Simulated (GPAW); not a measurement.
# NbAl3 (I4/mmm) in GPAW: phonons with PBE

Aim: the phonons of NbAl3 with PBE.

Everything below comes from runs of GPAW 26.7.0. Logs are shortened: lines on timing, memory, paths and dates and some standing lists are left out, and cuts for length are marked. The log counts tension as positive stress, the text compression.

## (1) Starting point

It takes space group I4/mmm (No. 139, tetragonal). The conventional cell has a = 3.834 Å, b = 3.834 Å, c = 8.585 Å, α = 90.00°, β = 90.00°, γ = 90.00°. Nb (site symmetry 4/mmm) has 12 Al at 2.71 to 2.88 Å as nearest neighbours. Al (site symmetry -4m2) is surrounded by 8 Al at 2.71 to 2.88 Å and 4 Nb at 2.88 Å. Al (site symmetry 4/mmm) has 4 Nb at 2.71 Å and 8 Al at 2.88 Å as nearest neighbours.

The cell comes from a database or a generator and needn't be the stable form of this composition.

## (2) Phonons, PBE

File run.py:

```python
import json
import numpy as np
from ase import Atoms
from ase.constraints import FixSymmetry
from ase.filters import FrechetCellFilter
from ase.io import read, write
from ase.optimize import BFGS
from phonopy import Phonopy
from phonopy.structure.atoms import PhonopyAtoms
from gpaw import GPAW, PW

atoms = read('POSCAR')

calc = GPAW(mode=PW(600),
            xc='PBE',
            kpts={'size': (7, 7, 7), 'gamma': True},
            occupations={'name': 'fermi-dirac', 'width': 0.05},
            nbands=24,
            convergence={'density': 1e-06, 'eigenstates': 1e-09},
            maxiter=150,
            txt='gpaw.txt')
atoms.calc = calc
atoms.set_constraint(FixSymmetry(atoms))
BFGS(FrechetCellFilter(atoms), trajectory='relax.traj', logfile='-').run(fmax=0.005, steps=40)
atoms.set_constraint()
energy = atoms.get_potential_energy()
forces = atoms.get_forces()
stress = atoms.get_stress()
calc.write('gs.gpw')
write('result.traj', atoms)
print('Cell:', atoms.cell.cellpar().round(4))
print(atoms.get_scaled_positions().round(5))

def force_constants(scale):
    unit = PhonopyAtoms(symbols=atoms.get_chemical_symbols(), cell=atoms.cell[:] * scale**(1 / 3),
                        scaled_positions=atoms.get_scaled_positions())
    ph = Phonopy(unit, supercell_matrix=np.diag([1, 1, 1]), primitive_matrix=np.eye(3), symprec=1e-4)
    ph.generate_displacements(distance=0.02)
    forces = []
    for i, sc in enumerate(ph.supercells_with_displacements):
        a = Atoms(sc.symbols, cell=sc.cell, scaled_positions=sc.scaled_positions, pbc=True)
        c = GPAW(mode=PW(510),
                 xc='PBE',
                 kpts={'size': (7, 7, 7), 'gamma': True},
                 occupations={'name': 'fermi-dirac', 'width': 0.05},
                 nbands=24,
                 convergence={'density': 1e-06, 'eigenstates': 1e-09},
                 maxiter=150,
                 txt=f'disp-{scale:.3f}-{i:02d}.txt')
        a.calc = c
        f = a.get_forces()
        forces.append(f - f.mean(axis=0))
        print(f'displacement {i}: drift', f.mean(axis=0).round(5), flush=True)
    ph.forces = forces
    ph.produce_force_constants()
    ph.symmetrize_force_constants()
    return ph

qpoints = [[0.0, 0.0, 0.0]]
results = {}
for scale in [1.0]:
    ph = force_constants(scale)
    ph.run_qpoints(qpoints)
    nu = ph.qpoints.frequencies * 33.35641  # THz to cm^-1
    results[f'{scale:.3f}'] = nu.tolist()
    for qp, f in zip(qpoints, nu):
        print(scale, np.round(qp, 4), f.round(2))
json.dump(results, open('phonons.json', 'w'))
```

File POSCAR:

```
NbAl3
1.0
   -1.9169829227      1.9169829227      4.2924503537
    1.9169829227     -1.9169829227      4.2924503537
    1.9169829227      1.9169829227     -4.2924503537
Nb Al
1 3
Direct
    0.0000000000      0.0000000000      0.0000000000
    0.2500000000      0.7500000000      0.5000000000
    0.7500000000      0.2500000000      0.5000000000
    0.5000000000      0.5000000000      0.0000000000
```

Potentials or basis: GPAW PAW data sets (gpaw-data 1.2.1), pw.

The run is started by

```sh
$ OMP_NUM_THREADS=1 python run.py
```

gpaw.txt:

```text
__  _  _
 | _ |_)|_||  |
 |__||  | ||/\| - 26.7.0

Input parameters:
  mode=PW(ecut=600.0),
  convergence={'density': 1e-06, 'eigenstates': 1e-09},
  kpts=MonkhorstPack(size=(7, 7, 7), gamma=True),
  maxiter=150,
  nbands=24,
  occupations=Occupations(name='fermi-dirac', width=0.05),
  xc=XC(name='PBE')

Diagonalizing LCAO Hamiltonian
Converting LCAO to pw mode

       Al
         Al

            Al

       Nb

Atoms  # Å, Bohr magnetons
|   | symbol |        x |        y |        z |    initial magnetic moments |
|---|--------|----------|----------|----------|-----------------------------|
| 0 |     Nb | 0.000000 | 0.000000 | 0.000000 | ( 0.0000,  0.0000,  0.0000) |
| 1 |     Al | 1.916983 | 0.000000 | 2.146225 | ( 0.0000,  0.0000,  0.0000) |
| 2 |     Al | 0.000000 | 1.916983 | 2.146225 | ( 0.0000,  0.0000,  0.0000) |
| 3 |     Al | 0.000000 | 0.000000 | 4.292450 | ( 0.0000,  0.0000,  0.0000) |

Unit cell  # Å
| periodic |         x |         y |         z |  lengths |     angles |
|----------|-----------|-----------|-----------|----------|------------|
|      yes | -1.916983 |  1.916983 |  4.292450 | 5.076887 | 135.631005 |
|      yes |  1.916983 | -1.916983 |  4.292450 | 5.076887 | 135.631005 |
|      yes |  1.916983 |  1.916983 | -4.292450 | 5.076887 |  64.551326 |

Number of symmetries: 16
Symmetry operations  # r_c * U_cc + t_c -> r_c
|    | kind |            matrix            |
|----|------|------------------------------|
|  0 |  σ   |  1, 1, 1,  0, 0,-1,  0,-1, 0 |
|  1 |  C4  |  1, 1, 1,  0, 0,-1, -1, 0, 0 |
|  2 |  E   |  1, 0, 0,  0, 1, 0,  0, 0, 1 |
|  3 |  σ   |  1, 0, 0,  0, 1, 0, -1,-1,-1 |
|  4 |  σ   |  0, 1, 0,  1, 0, 0,  0, 0, 1 |
|  5 |  C2  |  0, 1, 0,  1, 0, 0, -1,-1,-1 |
|  6 |  C2  |  0, 0, 1, -1,-1,-1,  1, 0, 0 |
|  7 |  S4  |  0, 0, 1, -1,-1,-1,  0, 1, 0 |
|  8 |  C4  |  0, 0,-1,  1, 1, 1,  0,-1, 0 |
|  9 |  σ   |  0, 0,-1,  1, 1, 1, -1, 0, 0 |
| 10 |  σ   |  0,-1, 0, -1, 0, 0,  1, 1, 1 |
| 11 |  C2  |  0,-1, 0, -1, 0, 0,  0, 0,-1 |
| 12 |  C2  | -1, 0, 0,  0,-1, 0,  1, 1, 1 |
| 13 |  i   | -1, 0, 0,  0,-1, 0,  0, 0,-1 |
[... 202 lines left out ...]
Forces  # eV/Ang
|        x |        y |        z |
|----------|----------|----------|
|  0.00000 |  0.00000 |  0.00000 |  # Nb   0
| -0.00000 | -0.00000 |  0.00000 |  # Al   1
| -0.00000 | -0.00000 |  0.00000 |  # Al   2
|  0.00000 |  0.00000 | -0.00000 |  # Al   3

Interpolating wave functions to new cell

       Al
         Al

            Al

       Nb

Atoms  # Å, Bohr magnetons
|   | symbol |        x |        y |        z |    initial magnetic moments |
|---|--------|----------|----------|----------|-----------------------------|
| 0 |     Nb | 0.000000 | 0.000000 | 0.000000 | ( 0.0000,  0.0000,  0.0000) |
| 1 |     Al | 1.918318 | 0.000000 | 2.147846 | ( 0.0000,  0.0000,  0.0000) |
| 2 |     Al | 0.000000 | 1.918318 | 2.147846 | ( 0.0000,  0.0000,  0.0000) |
| 3 |     Al | 0.000000 | 0.000000 | 4.295692 | ( 0.0000,  0.0000,  0.0000) |

Unit cell  # Å
| periodic |         x |         y |         z |  lengths |     angles |
|----------|-----------|-----------|-----------|----------|------------|
|      yes | -1.918318 |  1.918318 |  4.295692 | 5.080636 | 135.632961 |
|      yes |  1.918318 | -1.918318 |  4.295692 | 5.080636 | 135.632961 |
|      yes |  1.918318 |  1.918318 | -4.295692 | 5.080636 |  64.548296 |

Number of symmetries: 16
Symmetry operations  # r_c * U_cc + t_c -> r_c
|    | kind |            matrix            |
|----|------|------------------------------|
|  0 |  σ   |  1, 1, 1,  0, 0,-1,  0,-1, 0 |
|  1 |  C4  |  1, 1, 1,  0, 0,-1, -1, 0, 0 |
|  2 |  E   |  1, 0, 0,  0, 1, 0,  0, 0, 1 |
|  3 |  σ   |  1, 0, 0,  0, 1, 0, -1,-1,-1 |
|  4 |  σ   |  0, 1, 0,  1, 0, 0,  0, 0, 1 |
|  5 |  C2  |  0, 1, 0,  1, 0, 0, -1,-1,-1 |
|  6 |  C2  |  0, 0, 1, -1,-1,-1,  1, 0, 0 |
|  7 |  S4  |  0, 0, 1, -1,-1,-1,  0, 1, 0 |
|  8 |  C4  |  0, 0,-1,  1, 1, 1,  0,-1, 0 |
|  9 |  σ   |  0, 0,-1,  1, 1, 1, -1, 0, 0 |
| 10 |  σ   |  0,-1, 0, -1, 0, 0,  1, 1, 1 |
| 11 |  C2  |  0,-1, 0, -1, 0, 0,  0, 0,-1 |
| 12 |  C2  | -1, 0, 0,  0,-1, 0,  1, 1, 1 |
| 13 |  i   | -1, 0, 0,  0,-1, 0,  0, 0,-1 |
[... 189 lines left out ...]
No gap
No difference between direct/indirect transitions

Stress tensor  # eV/Ang^3
|         x |         y |         z |
|-----------|-----------|-----------|
| -0.010550 |  0.000000 | -0.000000 |
|  0.000000 | -0.010550 | -0.000000 |
| -0.000000 | -0.000000 | -0.011606 |

Forces  # eV/Ang
|        x |       y |       z |
|----------|---------|---------|
| -0.00000 | 0.00000 | 0.00000 |  # Nb   0
| -0.00000 | 0.00000 | 0.00000 |  # Al   1
|  0.00000 | 0.00000 | 0.00000 |  # Al   2
| -0.00000 | 0.00000 | 0.00000 |  # Al   3

Interpolating wave functions to new cell

       Al
         Al

            Al

       Nb

Atoms  # Å, Bohr magnetons
|   | symbol |         x |        y |        z |    initial magnetic moments |
|---|--------|-----------|----------|----------|-----------------------------|
| 0 |     Nb |  0.000000 | 0.000000 | 0.000000 | ( 0.0000,  0.0000,  0.0000) |
| 1 |     Al |  1.926497 | 0.000000 | 2.157922 | ( 0.0000,  0.0000,  0.0000) |
| 2 |     Al | -0.000000 | 1.926497 | 2.157922 | ( 0.0000,  0.0000,  0.0000) |
| 3 |     Al |  0.000000 | 0.000000 | 4.315844 | ( 0.0000,  0.0000,  0.0000) |

Unit cell  # Å
| periodic |         x |         y |         z |  lengths |     angles |
|----------|-----------|-----------|-----------|----------|------------|
|      yes | -1.926497 |  1.926497 |  4.315844 | 5.103851 | 135.647190 |
|      yes |  1.926497 | -1.926497 |  4.315844 | 5.103851 | 135.647190 |
|      yes |  1.926497 |  1.926497 | -4.315844 | 5.103851 |  64.526259 |

Number of symmetries: 16
Symmetry operations  # r_c * U_cc + t_c -> r_c
|    | kind |            matrix            |
|----|------|------------------------------|
|  0 |  σ   |  1, 1, 1,  0, 0,-1,  0,-1, 0 |
|  1 |  C4  |  1, 1, 1,  0, 0,-1, -1, 0, 0 |
|  2 |  E   |  1, 0, 0,  0, 1, 0,  0, 0, 1 |
|  3 |  σ   |  1, 0, 0,  0, 1, 0, -1,-1,-1 |
|  4 |  σ   |  0, 1, 0,  1, 0, 0,  0, 0, 1 |
|  5 |  C2  |  0, 1, 0,  1, 0, 0, -1,-1,-1 |
|  6 |  C2  |  0, 0, 1, -1,-1,-1,  1, 0, 0 |
|  7 |  S4  |  0, 0, 1, -1,-1,-1,  0, 1, 0 |
|  8 |  C4  |  0, 0,-1,  1, 1, 1,  0,-1, 0 |
|  9 |  σ   |  0, 0,-1,  1, 1, 1, -1, 0, 0 |
| 10 |  σ   |  0,-1, 0, -1, 0, 0,  1, 1, 1 |
| 11 |  C2  |  0,-1, 0, -1, 0, 0,  0, 0,-1 |
| 12 |  C2  | -1, 0, 0,  0,-1, 0,  1, 1, 1 |
| 13 |  i   | -1, 0, 0,  0,-1, 0,  0, 0,-1 |
[... 171 lines left out ...]
|          2 |       -22.043 |     2.000 |
|          3 |       -21.875 |     2.000 |
|          4 |        -1.580 |     2.000 |
|          5 |         4.989 |     2.000 |
|          6 |         5.957 |     2.000 |
|          7 |         6.137 |     2.000 |
[... 8 lines left out ...]
|         16 |        13.142 |     0.000 |
|         17 |        13.313 |     0.000 |
|        ... |               |           |
|         23 |        22.667 |     0.000 |

No gap
No difference between direct/indirect transitions

Stress tensor  # eV/Ang^3
|        x |         y |         z |
|----------|-----------|-----------|
| 0.000204 |  0.000000 |  0.000000 |
| 0.000000 |  0.000204 | -0.000000 |
| 0.000000 | -0.000000 | -0.000864 |

Forces  # eV/Ang
|        x |        y |        z |
|----------|----------|----------|
|  0.00000 |  0.00000 | -0.00000 |  # Nb   0
| -0.00000 | -0.00000 | -0.00000 |  # Al   1
|  0.00000 | -0.00000 |  0.00000 |  # Al   2
|  0.00000 |  0.00000 |  0.00000 |  # Al   3

Interpolating wave functions to new cell

       Al
         Al

            Al
[... 164 lines left out ...]
convergence criteria:
- Maximum integral of absolute [dens]ity change: 1e-06 electrons / valence electron
- Maximum integral of absolute [eigenst]ate change: 1e-09 eV^2 / valence electron
- Maximum [total energy] change in last 3 cyles: 0.0005 eV / valence electron
maximum number of iterations: 150

SCF iterations
|iter     | |      energy | eigst |  dens |
|---------|-|-------------|-------|-------|
|iter:   1| |  -23.246460 | -5.22 |       |
|iter:   2| |  -23.246459 | -7.63 | -3.84 |
|iter:   3| |  -23.246458c| -7.10 | -3.93 |
|iter:   4| |  -23.246459c| -8.78 | -4.35 |
|iter:   5| |  -23.246459c| -8.79 | -4.61 |
|iter:   6| |  -23.246459c| -9.07c| -5.25 |
|iter:   7| |  -23.246459c| -9.90c| -6.10c|

Converged in 7 steps
Energy contributions relative to reference atoms: (reference = -123716.417584)

Energy contributions:
  Kinetic:          14.463356
  Coulomb:         -12.533303
  Zero:             -0.044150
  External:          0.000000
  Xc:              -25.129460
  Entropy:          -0.005805
  Spinorbit:         0.000000
  ----------------------------
  Free energy:     -23.249361
  Extrapolated:    -23.246459

dipole moment: (-10.338284, -10.338284, -8.360997)  # |e|*Ang

Fermi level: 8.755
Eigenvalues  # (at kpt = [0.000, 0.000, 0.000])
| band index |      eig [eV] | occ [0-2] |
|------------|---------------|-----------|
|          0 |       -45.836 |     2.000 |
|        ... |               |           |
|          2 |       -22.046 |     2.000 |
|          3 |       -21.878 |     2.000 |
|          4 |        -1.581 |     2.000 |
|          5 |         4.987 |     2.000 |
|          6 |         5.955 |     2.000 |
|          7 |         6.136 |     2.000 |
[... 242 lines left out ...]
|          2 |       -22.048 |     2.000 |
|          3 |       -21.880 |     2.000 |
|          4 |        -1.582 |     2.000 |
|          5 |         4.984 |     2.000 |
|          6 |         5.952 |     2.000 |
|          7 |         6.135 |     2.000 |
[... 8 lines left out ...]
|         16 |        13.135 |     0.000 |
|         17 |        13.304 |     0.000 |
|        ... |               |           |
|         23 |        22.656 |     0.000 |

No gap
No difference between direct/indirect transitions

Stress tensor  # eV/Ang^3
|        x |         y |         z |
|----------|-----------|-----------|
| 0.000408 |  0.000000 |  0.000000 |
| 0.000000 |  0.000408 | -0.000000 |
| 0.000000 | -0.000000 | -0.000343 |

Forces  # eV/Ang
|        x |        y |        z |
|----------|----------|----------|
|  0.00000 |  0.00000 |  0.00000 |  # Nb   0
|  0.00000 | -0.00000 | -0.00000 |  # Al   1
| -0.00000 |  0.00000 |  0.00000 |  # Al   2
|  0.00000 | -0.00000 |  0.00000 |  # Al   3

Interpolating wave functions to new cell

       Al
         Al

            Al
[... 475 lines left out ...]
Stress tensor  # eV/Ang^3
|         x |         y |         z |
|-----------|-----------|-----------|
|  0.000121 | -0.000000 | -0.000000 |
| -0.000000 |  0.000121 |  0.000000 |
| -0.000000 |  0.000000 |  0.000082 |

Forces  # eV/Ang
|        x |        y |        z |
|----------|----------|----------|
|  0.00000 |  0.00000 | -0.00000 |  # Nb   0
|  0.00000 | -0.00000 | -0.00000 |  # Al   1
|  0.00000 |  0.00000 |  0.00000 |  # Al   2
| -0.00000 |  0.00000 | -0.00000 |  # Al   3

# Writing to gs.gpw (mode='')
```

It took 14 min on 1 thread of Arm Neoverse V1, shared host; peak memory 0.71 GiB.

What came out:

```
Free energy                            : -23.2494 eV
Relaxed volume                         : 16.02 Å³/atom
Relaxed cell                           : a = 5.106 Å, b = 5.106 Å, c = 5.106 Å, α = 135.67°, β = 135.67°, γ = 64.49°
Space group after relaxing (to 0.05 Å) : I4/mmm (No. 139)
Pressure after relaxing                : 0.0 GPa
Band gap on the k mesh                 : none (metal or under the smearing width)
Highest phonon frequency at Γ          : 349 cm⁻¹
```

Final structure:
```yaml
crystal:
  lattice:
    - [-1.92626, 1.92626, 4.31846]
    - [1.92626, -1.92626, 4.31846]
    - [1.92626, 1.92626, -4.31846]
  atoms:
    - { symbol: Nb, position: [0.00000, 0.00000, 0.00000] }
    - { symbol: Al, position: [0.25000, 0.75000, 0.50000] }
    - { symbol: Al, position: [0.75000, 0.25000, 0.50000] }
    - { symbol: Al, position: [0.50000, 0.50000, 0.00000] }
```

Phonon frequencies in cm⁻¹ (negative: imaginary):
```
              q point                                frequencies
(0.000, 0.000, 0.000)  0 0 0 166 214 214 271 308 334 334 349 349
```

Caveat: the cutoff is short for stress and forces, so pressures can be off by a GPa or more.
